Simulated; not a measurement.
In₂Te₃ (Imm2) from a database structure, relaxed with r2SCAN. Space group Imm2 (No. 44), orthorhombic; a = 4.420 Å, b = 13.323 Å, c = 6.348 Å in the conventional setting, 37.38 Å³ an atom. Around In lie 4 Te at 2.74–2.86 Å; around Te lie 3 In at 2.84–2.86 Å; around Te lie 2 In at 2.74 Å.

The axes x, y and z are those of this cell:
```
CELL_PARAMETERS angstrom
-2.21014 6.66157 3.17377
2.21014 -6.66157 3.17377
2.21014 6.66157 -3.17377
ATOMIC_POSITIONS crystal
In 0.39988 0.23969 0.16019
In 0.07950 0.23969 0.83981
Te 0.67845 0.02565 0.65280
Te 0.96949 0.96949 0.00000
Te 0.37284 0.02565 0.34720
```

Unstrained: With r2SCAN the valence top lies at X and the conduction bottom at Γ, 0.559 eV higher; the smallest vertical gap, at Γ, is 0.628 eV. With HSE06 the valence top lies at X and the conduction bottom at Γ, 0.921 eV higher; the smallest vertical gap, at Γ, is 0.981 eV. Meshes: r2SCAN 8×8×8, HSE06 4×4×4. Strains are changes of length per length. After each strain the atoms were relaxed again with r2SCAN within the symmetry that the strain leaves, so tilts or polar shifts that break it weren't tested; points keep the names that they have in the unstrained zone. (Simulation; spin polarisation is off.)

Q: Estimate what biaxial +5.21 % in x and y, z held does to the gap.

A: r2SCAN: the gap goes from 0.559 to 0.504 eV (-0.055 eV). HSE06: the gap goes from 0.921 to 0.891 eV (-0.030 eV). The r2SCAN energy rises by 28.0 meV an atom.

Q: Apply epitaxial +5.25 % in the xy plane, free normal strain -5.98 %. How far does the gap move, against the unstrained cell?

A: r2SCAN: the gap goes from 0.559 to 0.521 eV (-0.038 eV). HSE06: the gap goes from 0.921 to 0.888 eV (-0.033 eV); it turns from indirect (X → Γ) to direct (Γ). The r2SCAN energy rises by 20.7 meV an atom.

Q: Estimate what uniaxial -3.7 % along y, other directions held does to the gap.

A: r2SCAN: the gap goes from 0.559 to 0.580 eV (+0.021 eV). HSE06: the gap goes from 0.921 to 0.930 eV (+0.009 eV). The r2SCAN energy rises by 7.8 meV an atom.

Spin-orbit coupling is left out, which matters wherever the heavy atoms make up the band edges.

Wall-clock times with 5 atoms in the input: r2SCAN single point (4 runs), 18 to 21 s each; HSE06 single point (4 runs), 1.8 to 2.3 min each. They ran on 4 threads of Intel Xeon 6975P-C (Granite Rapids). Launch command: `dft run input.yaml --threads 4 --pin off --max-ram 4608MiB --backend cpu --events-out ev --progress --plain --runs-dir out`. The times give a sense of scale, and aren't a controlled comparison. The hosts were shared, so the times are rough. The program was a development build.
